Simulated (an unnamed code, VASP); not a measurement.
Given: the input of a run of the unnamed code on CuI.

input.yaml

```yaml
crystal:
  lattice:
    - [4.31, 0.0, 0.0]
    - [-2.155, 3.7325694903, 0.0]
    - [0.0, 0.0, 7.09]
  atoms:
    - { symbol: I, position: [0.648881, 0.319212, 0.88776] }
    - { symbol: I, position: [0.324155, 0.667503, 0.382924] }
    - { symbol: Cu, position: [0.663391, 0.325884, 0.497078] }
    - { symbol: Cu, position: [0.34177, 0.676228, 0.002088] }
hamiltonian:
  xc: pbe
  pseudopotentials: { kind: paw }
kpoints:
  mp_grid: { grid: [7, 7, 4] }
scf:
  occupations: { method: fermi_dirac, width: 0.05 }
output:
  forces: true
  stress: true
  eigenvalues: true
```

Potentials or basis: unnamed-code PAW.

Run with:

```sh
$ dft run input.yaml --threads 2 --pin off --max-ram 5120MiB --backend cpu --events-out ev --progress --plain --runs-dir out
```

Task: Set up the same calculation for VASP 6.6.1. Potentials there: VASP PAW PBE potentials, release 64 (I, Cu).

Result: As run (the cutoff follows the program's own potentials):

The input INCAR:

```
SYSTEM = CuI
PREC = Accurate
ENCUT = 520
EDIFF = 1E-7
ISMEAR = -1
SIGMA = 0.05
LREAL = .False.
LASPH = .True.
NELM = 80
ALGO = Normal
ISIF = 2
LWAVE = .False.
LCHARG = .True.
GGA = PE
LELF = .True.
LVHAR = .True.
NBANDS = 26
```

The input KPOINTS:

```
Automatic mesh
0
Gamma
  7 7 4
  0 0 0
```

File POSCAR:

```
CuI
1.0
    4.3100000000      0.0000000000      0.0000000000
   -2.1550000000      3.7325694903      0.0000000000
    0.0000000000      0.0000000000      7.0900000000
I Cu
2 2
Direct
    0.6488810000      0.3192120000      0.8877600000
    0.3241550000      0.6675030000      0.3829240000
    0.6633910000      0.3258840000      0.4970780000
    0.3417700000      0.6762280000      0.0020880000
```

Potentials or basis: VASP PAW PBE potentials, release 64 (I, Cu).

Launch:

```bash
$ cat potpaw_PBE.64/I/POTCAR potpaw_PBE.64/Cu/POTCAR > POTCAR
$ mpirun -np 1 vasp_std > vasp.out
```

Both were run:

|  | VASP | unnamed code | unnamed code less VASP |
| --- | --- | --- | --- |
| gap on the k mesh at the Fermi level (eV) | 1.13 | 1.11 | -0.020 |
| least direct gap on the mesh (eV) | 1.13 | 1.11 | -0.020 |
| pressure (GPa) | -0.2 | -0.2 | -0.04 |
| largest component of the traceless stress (GPa) | 0.94 | 0.94 | -0.005 |
| rms of the force components (eV/Å) | 0.177 | 0.176 | -0.0008 |

Atom by atom the forces differ by 0.001 eV/Å (rms over components). The two sets of potentials don't hold the same shells in valence.

Caveats: spin-orbit coupling is left out, which moves the levels of the heavy elements; odd divisions of the mesh miss points on the zone boundary, where band edges often lie, so the gap on the mesh can be too wide (unnamed code).

How long it took:

- unnamed code: 20 s of wall time on 2 threads of an Arm Neoverse V2, started by `dft run input.yaml --threads 2 --pin off --max-ram 5120MiB --backend cpu --events-out ev --progress --plain --runs-dir out`.

Each time is that of a single run on a shared host, so it is rough. A time includes anything else that the run computed. The unnamed code was a development build.
